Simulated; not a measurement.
Cell and atoms are relaxed with the symmetry kept. Start:

```
Li Cr S
1.0
     3.50319    0.00000    0.00000
    -1.75159    3.03385    0.00000
     0.00000    0.00000    5.97689
Li Cr S
1 1 2
Direct
  0.00000 0.00000 0.50000
  0.00000 0.00000 0.00000
  0.33333 0.66667 0.22183
  0.66667 0.33333 0.77817
```

Computed with an electronic-structure code, DFT PBE+D3(BJ), scalar-relativistic, plane waves, PAW.

Settings: cutoff 420 eV, Γ-centred mesh 9×9×6 on the computed 4-atom cell, Gaussian smearing of 0.02 eV; collinear spin from starting moments 0 2.96 0 0 μB.

Problem. What does it relax to?

Solution. The volume falls by 0.84 Å³/atom to 15.04 Å³/atom, and the energy falls by 9.3 meV/atom. The cell ends with a moment of 3.00 μB (only this magnetic start was tried). Final structure:
```cif
data_structure
_symmetry_space_group_name_H-M 'P 1'
_symmetry_Int_Tables_number 1
_cell_length_a 3.4542
_cell_length_b 3.4542
_cell_length_c 5.8240
_cell_angle_alpha 90.000
_cell_angle_beta 90.000
_cell_angle_gamma 120.000
_cell_volume 60.18
loop_
_atom_site_label
_atom_site_type_symbol
_atom_site_fract_x
_atom_site_fract_y
_atom_site_fract_z
_atom_site_occupancy
Li1 Li 0.00000 0.00000 0.50000 1
Cr1 Cr 0.00000 0.00000 0.00000 1
S1 S 0.33333 0.66667 0.22780 1
S2 S 0.66667 0.33333 0.77220 1
```

Course of the relaxation (steps run on the plane waves of an earlier cell, and the basis is chosen afresh near the end, so energy and pressure can step there; trial steps that raised the energy were taken back; energies are free energies):

| step | E − E_final (meV/atom) | largest force component (eV/Å) | P (GPa) | V (Å³/atom) |
| --- | --- | --- | --- | --- |
| 1 | 9.3 | 0.004 | -3.36 | 15.88 |
| 2 | 0.4 | 0.112 | -0.69 | 15.13 |
| 3 | -0.1 | 0.024 | 0.13 | 15.03 |
| 4 | -0.1 | 0.000 | 0.00 | 15.04 |
| 5 | 0.0 | 0.000 | 0.00 | 15.04 |

 The cell holds one magnetic atom, so it can only be ferromagnetic; an antiferromagnetic order may lie lower.

Cost: 1 run of about 0.92 core-minutes, on Arm Neoverse V1 (shared hosts).